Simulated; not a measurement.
# Notes on Cs2AgSbCl6

```
Cs Sb Ag Cl
1.0
     0.00000    5.33300    5.33300
     5.33300    0.00000    5.33300
     5.33300    5.33300    0.00000
Cs Sb Ag Cl
2 1 1 6
Cartesian
  2.6665 2.6665 2.6665
  7.9995 7.9995 7.9995
  0.0000 0.0000 0.0000
  5.3330 5.3330 5.3330
  2.6267 5.3330 5.3330
  5.3330 2.6267 5.3330
  8.0393 5.3330 5.3330
  5.3330 8.0393 5.3330
  5.3330 5.3330 2.6267
  5.3330 5.3330 8.0393
```

Level: PBE, no spin polarisation; 420 eV; 4×4×4 Γ-centred mesh; gaussian occupations (width 0.1839 eV); the program, fixed geometry.

(1) What does the stress say?

(2) Metal or insulator? Give the gap.

(3) Where is the largest force?

(4) What do density and ELF say about some of the short contacts?

(5) Is it stable against the elements?

Origin: a database entry at a rescaled volume. Caveats: no spin-orbit coupling, which can shift this gap by tenths of an eV; wide smearing.

Answers

(1) The pressure is 1.7 GPa (compression positive), so with the atoms held at these fractions the cell would first expand.

(2) The gap is 1.31 eV, indirect (the least direct gap found is 2.34 eV).

(3) The largest is on Cl10 (and as large on other atoms): 0.24 eV/Å, components (0.00, 0.00, -0.24). It makes 180° with the line to a nearest neighbour, Sb3 at 2.63 Å, pointing away from it.

(4) Sb–Cl at 2.63 Å: least valence density 0.38 e/Å³ and ELF 0.34 there. Ag–Cl at 2.71 Å: least valence density 0.26 e/Å³ and ELF 0.15 there. Cs–Cl at 3.77 Å: least valence density 0.04 e/Å³ and ELF 0.03 there, a closed-shell (ionic or weak) contact. Both are smooth PAW fields, read partly inside the augmentation spheres.

(5) -1.33 eV an atom against the elements' usual phases (free molecules for gases, crystals otherwise, with no correction for O₂ or N₂), so it is bound against them; other compounds may still compete. Relaxing would lower it.

The run behind this (10 atoms in its input) took 75 s (wall time) on one thread (processor not recorded). The program was a development build.
